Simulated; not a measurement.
## Field gradients at the nuclei in Hf3N4

The cell is a Materials Project structure (computed, not necessarily an observed phase) whose atoms were relaxed with PBE, the cell held.

Space group Fd-3m:1 (No. 227); a = 9.0170 Å.

```
site  Wyckoff  site symmetry       x       y       z
 Hf1      16d           .-3m  0.3750  0.3750  0.6250
 Hf3       8a           -43m  0.7500  0.7500  0.2500
   N      32e            .3m  0.6326  0.6326  0.8674
```

One atom of each set is listed; the run and its k-mesh use a cell of 14 atoms with edges of 6.38, 6.38, 6.38 Å.

The numbers come from a DFT calculation (r2SCAN, plane waves and PAW (field gradients read without the response of the frozen cores, which leaves them typically 4 to 6 % off), scalar-relativistic, 500 eV cutoff, Γ-centred 6×6×6 k-points, Fermi–Dirac smearing 0.02 eV).

V_zz is the principal component of the electric field gradient with the largest magnitude, η = (V_xx − V_yy)/V_zz and C_Q = eQV_zz/h.

179Hf: I = 9/2, Q = 3793 mb; N-14: I = 1, Q = 20.44 mb. Q values from Pyykkö, Mol. Phys. 116, 1328 (2018).

Question: Which values are expected at the nuclei?

Answer: 

```json
{"site": "Hf1", "atoms": "4", "first shell": "6 N at 2.19 Å", "V_zz (10²¹ V/m²)": "-7.31", "η": "0.00", "C_Q (MHz)": "-671"}
{"site": "Hf3", "atoms": "2", "first shell": "4 N at 2.07 Å", "V_zz (10²¹ V/m²)": "0.00", "η": "–", "C_Q (MHz)": "0"}
{"site": "N", "atoms": "8", "first shell": "4 Hf at 2.07–2.19 Å", "V_zz (10²¹ V/m²)": "-0.097", "η": "0.00", "C_Q (MHz)": "-0.048"}
```

An axis of threefold or higher order runs through Hf1 and N, so V_zz lies along it and η is zero. Hf3 sits on a cubic site, where every gradient vanishes.

Without spin–orbit coupling the gradients at and beside Hf can be off by some per cent, at some sites by more.

Timing: the run behind this (14 atoms in its input) took 38 s (wall time) on one thread of Intel Xeon Platinum 8488C (Sapphire Rapids), with a peak memory of 1.1 GiB. Command: `dft run input.yaml --threads 1 --pin off --max-ram 3072MiB --backend cpu --events-out ev --progress --plain --runs-dir out`. The host was shared, and the program was a development build.
